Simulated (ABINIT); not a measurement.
A run of ABINIT 10.8.3 (patched build) is set up as follows.

File run.abi:

```
# Datasets: one volume each
ndtset 7
getwfk -1
scalecart1 3*0.9795861087
scalecart2 3*0.9864848297
scalecart3 3*0.9932883884
scalecart4 3*1.0000000000
scalecart5 3*1.0066227096
scalecart6 3*1.0131594038
scalecart7 3*1.0196128224

# Pseudopotentials
pp_dirpath "./"
pseudos "Ta.GGA_PBE-JTH.xml, N.GGA_PBE-JTH.xml"

# Structure
acell 5.9097083415 5.9097083415 5.9097083415
rprim
     0.0000000000     0.7071067812     0.7071067812
     0.7071067812     0.0000000000     0.7071067812
     0.7071067812     0.7071067812     0.0000000000
ntypat 2
znucl 73 7
natom 2
typat 1 2
xred
     0.5000000000     0.5000000000     0.5000000000
     0.0000000000     0.0000000000     0.0000000000

# Plane-wave basis
ecut 25.0
pawecutdg 47.0

# k points
kptopt 1
ngkpt 10 10 10
nshiftk 1
shiftk 0.0 0.0 0.0

# Exchange and correlation
ixc 11
vdw_xc 6

# Bands and occupations
nband 13
occopt 3
tsmear 0.05 eV

# SCF cycle
nstep 100
tolvrs 1.0e-9

# Output
iomode 3
prtwf 1
prtden 0
prteig 0
prtebands 0
enunit 1
```

Potentials or basis: JTH PAW PBE v2.0.

Launch:

```console
$ abinit run.abi > log 2>&1
```

Question: What does it give for the equilibrium volume?

Answer: 10.54 Å³/atom.

Question: Estimate the pressure derivative of the bulk modulus.

Answer: 4.5.

Question: What does it give for the bulk modulus?

Answer: 350 GPa.

Energy against volume, from the lowest point:
```
volume (Å³/atom)  energy (meV/atom)
          10.164              15.33
          10.381               2.43
          10.597               0.00
          10.813               7.08
          11.030              22.55
          11.246              45.51
          11.462              75.23
```

Caveat: the cutoff is too short for stress, so the log's stress isn't used; pressures at fixed basis lie under the slope of the energies. Spin-orbit coupling is left out, which matters for the levels of Ta.

Run time: the PBE+D3 equation of state behind this (2 atoms in its input) took 2.1 min on one thread of Arm Neoverse V2. The host was shared with other jobs.
